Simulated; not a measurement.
Crystal: TiSi.

```xyz
2
Lattice="3.7989 0.0000 0.0000 0.0000 1.8067 2.1395 0.0000 -1.8067 2.1395" Properties=species:S:1:pos:R:3 pbc="T T T"
Ti    0.0000    0.0000    0.1919
Si    1.8995    0.0000    2.3819
```

The cell comes from a database or a generator and needn't be the stable form of this composition.

Base run:

| Quantity | Value |
| --- | --- |
| Program | unnamed code |
| Functional | PBEsol |
| Potentials or basis | all-electron LAPW, scalar-relativistic |
| Cutoff | 237 eV |
| Density cutoff | 950 eV |
| Basis error allowed | 0.001 eV/atom |
| k mesh | 7 × 10 × 10 |
| Occupations | fermi-dirac, width 0.05 eV |
| Spin | no spin polarisation |

Its results: band gap on the k mesh none (metal or under the smearing width); pressure -4.5 GPa; largest force 0.042 eV/Å.

Problem. The run is repeated on the same cell with these changes: hubbard terms from none to Ti d U = 8 eV. What comes out?

Solution. Band gap on the k mesh none (metal or under the smearing width); pressure 18.0 GPa; largest force 0.121 eV/Å.

Caveats: U is the effective U less J, on atomic orbitals that reach past the spheres (some runs); U without spin polarisation on a metal has little footing (some runs); the U is typed as a test and isn't derived for this compound (some runs).

Not every run made on this cell is shown here.

Time and hardware: of two timed runs behind this (inputs of 2 atoms), the shorter took 25 s of wall time and the longer 79 s, on one thread of Arm Neoverse V1 or Intel Xeon at 2.5 GHz (Skylake/Cascade Lake). For example: PBEsol single point, 25 s. The hosts were shared with other jobs. The program was a development build.
